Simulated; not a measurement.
TiNi:

```
Ni Ti
1.0
     2.98807    0.00000    0.00000
     0.00000    2.98807    0.00000
     0.00000    0.00000    2.98807
Ni Ti
1 1
Direct
  0.00000 0.00000 0.00000
  0.50000 0.50000 0.50000
```

The cell comes from a database or a generator and needn't be the stable form of this composition.

- Program: an electronic-structure code
- Task: relaxation of cell and atoms
- Functional: LDA
- Potentials or basis: built-in PAW
- Cutoff: 420 eV (not typed: the program's choice for these potentials)
- k mesh: 7 × 7 × 7
- Occupations: fermi-dirac, width 0.05 eV
- Spin: collinear spin, ferromagnetic start
- Starting moments: [1.0, 1.0] μB

At the start: volume 13.34 Å³/atom.

Problem. How do energy, volume and symmetry change on relaxing?

Solution. It ends after 4 steps and the volume is 12.67 Å³/atom (-5.0 %); space group Pm-3m (No. 221, to 0.05 Å); moment 0.00 μB per cell.

The path:
```tsv
step	energy change (eV)	largest force (eV/Å)	volume (Å³)
1	0.0000	0.0000	26.68
2	-0.0398	0.0000	25.32
3	-0.0398	0.0000	25.33
4	-0.0392	0.0000	25.33
```

Final structure:
```yaml
crystal:
  lattice:
    - [2.93700, 0.00000, 0.00000]
    - [0.00000, 2.93700, 0.00000]
    - [0.00000, 0.00000, 2.93700]
  atoms:
    - { symbol: Ni, position: [0.00000, 0.00000, 0.00000] }
    - { symbol: Ti, position: [0.50000, 0.50000, 0.50000] }
```

Caveat: the plane-wave basis is chosen anew once the cell has moved, so the energies of steps on either side of that aren't comparable; the PAW data sets come from PBE, with cores solved anew for the run's functional, which leaves a small shift of forces and pressure; the starting moments weren't kept.

The LDA cell relaxation behind this (2 atoms in its input) took 5.6 s (wall time) on 2 threads of Arm Neoverse V1, with a peak memory of 0.31 GiB. The command was `dft run input.yaml --threads 2 --pin off --max-ram 5632MiB --backend cpu --events-out ev --progress --plain --runs-dir out`. The host was shared with other jobs. The program was a development build.
